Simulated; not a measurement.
Debugging an SCF with error handling of CsCdCl₃, space group Pm-3m (the Python package of the program (0.2.0)).

Contents of `cscdcl3.cif`:
```cif
data_CsCdCl3
_cell_length_a 5.200000
_cell_length_b 5.200000
_cell_length_c 5.200000
_cell_angle_alpha 90.00000
_cell_angle_beta 90.00000
_cell_angle_gamma 90.00000
_symmetry_space_group_name_H-M 'P 1'
_symmetry_Int_Tables_number 1
loop_
_symmetry_equiv_pos_as_xyz
'x, y, z'
loop_
_atom_site_label
_atom_site_type_symbol
_atom_site_fract_x
_atom_site_fract_y
_atom_site_fract_z
Cs1 Cs    0.000000    0.000000    0.000000
Cd2 Cd    0.500000    0.500000    0.500000
Cl3 Cl    0.000000    0.500000    0.500000
Cl4 Cl    0.500000    0.000000    0.500000
Cl5 Cl    0.500000    0.500000    0.000000
```

Script `cscdcl3_robust.py`:
```python
# -*- coding: utf-8 -*-
"""Stop the SCF of CsCdCl3 from a callback once the residual is small."""

import logging
import sys

import dft as az
from ase.io import read

logging.basicConfig(stream=sys.stdout, format="%(levelname)s:%(name)s:%(message)s")
logger = logging.getLogger("dft_job")
logger.setLevel(logging.INFO)

atoms = read("cscdcl3.cif")
crystal = az.Crystal.from_ase(atoms)

setup = (
    crystal.calculation()
    .functional("LDA")  # level of theory
    .basis(420)  # plane waves up to this kinetic energy
    .kpoints(spacing=0.36)
    .occupations("cold")  # the run then minimises F = E - TS
)

token = az.CancelToken()


def watch(event):
    if event["event"] == "scf_iter":
        row = event["data"]
        logger.info(f"iteration {row['iter']:2d}  Harris-Foulkes {row['harris_foulkes_ev']:.5f} eV  residual {row['dr2_ev']:.2e} eV")
        if row["dr2_ev"] < 1e-2:
            token.cancel()


try:
    setup.session().execute(on_event=watch, cancel=token)
    logger.info("finished before the stop was seen")
except az.CancelledError:
    logger.info("stopped by the token")
```

`python cscdcl3_robust.py` gives:
```text
Traceback (most recent call last):
  File "cscdcl3_robust.py", line 37, in <module>
    setup.session().execute(on_event=watch, cancel=token)
    ^^^^^^^^^^^^^^^^^^^^^^^
  ...
AttributeError: 'dft.Session' object has no attribute 'execute'
```
(Library frames cut from the traceback.)

What is wrong, and how is it mended?

The fault: a session has to be planned before it's executed. Mended:

```diff
--- before
+++ after
@@ -36,3 +36,3 @@
 try:
-    setup.session().execute(on_event=watch, cancel=token)
+    setup.session().plan().execute(on_event=watch, cancel=token)
     logger.info("finished before the stop was seen")
```

After the fix:

Running `python cscdcl3_robust.py` prints:
```text
INFO:dft_job:iteration  1  Harris-Foulkes -16762.45063 eV  residual 7.21e-02 eV
INFO:dft_job:iteration  2  Harris-Foulkes -16762.42998 eV  residual 1.33e-02 eV
INFO:dft_job:iteration  3  Harris-Foulkes -16762.42622 eV  residual 6.39e-04 eV
INFO:dft_job:stopped by the token
```

Notes:
- Absolute energies stand on the zero of these potentials, so only differences at equal settings mean something. A total without «per atom» is that of the cell as typed.
- The starting cell is as deposited in a crystallographic database; the results hold for this polymorph, which needn't be the stable one.
- Run time: 3.1 s on 1 thread of Intel(R) Xeon(R) Platinum 8259CL CPU @ 2.50GHz (Skylake/Cascade Lake), on a shared host, peak memory 0.49 GiB.

(A comment or docstring line of the script was reworded after the run, the code is as it ran; lines on the test bed's own set-up are left out of the output.)
